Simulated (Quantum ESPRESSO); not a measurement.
Na: equation of state with LDA

Na:

```
CELL_PARAMETERS angstrom
3.70038 0.00000 0.00000
-1.85019 3.20463 0.00000
0.00000 0.00000 12.53732
ATOMIC_POSITIONS crystal
Na 0.66667 0.33333 0.75000
Na 0.00000 0.00000 0.50000
Na 0.33333 0.66667 0.25000
Na 0.00000 0.00000 0.00000
```

This isn't the form of Na at room conditions, which is bcc.

```json
{"Program": "Quantum ESPRESSO 7.5", "Task": "equation of state", "Functional": "LDA", "Potentials or basis": "GBRV 1.5 LDA", "Cutoff": "612 eV", "Density cutoff": "4898 eV", "k mesh": "8 × 8 × 3", "Occupations": "fermi-dirac, width 0.05 eV", "Spin": "no spin polarisation", "Form of the LDA correlation": "PZ81", "Mixing beta": "0.5", "Most SCF iterations": "120", "SCF threshold": "8e-10 Ry"}
```

- Equilibrium volume: 33.42 Å³/atom (rough: see the caveat)
- Bulk modulus at fixed shape and positions: 9.0 GPa (rough)

Energy against volume, from the lowest point:
| volume (Å³/atom) | energy (meV/atom) |
| --- | --- |
| 34.938 | 0.00 |
| 35.681 | 2.08 |
| 36.425 | 4.85 |
| 37.168 | 8.20 |
| 37.911 | 12.14 |
| 38.655 | 16.55 |
| 39.398 | 21.42 |

All runs of the series together: 83 s on 2 threads of AMD EPYC 9R45 96-Core Processor (Zen 5) (shared host).

Caveat: the minimum lies near or beyond the end of the volumes run; the cell was scaled at fixed shape and fractional positions, which overstates the stiffness of a crystal with free parameters, most of all of layers and chains.
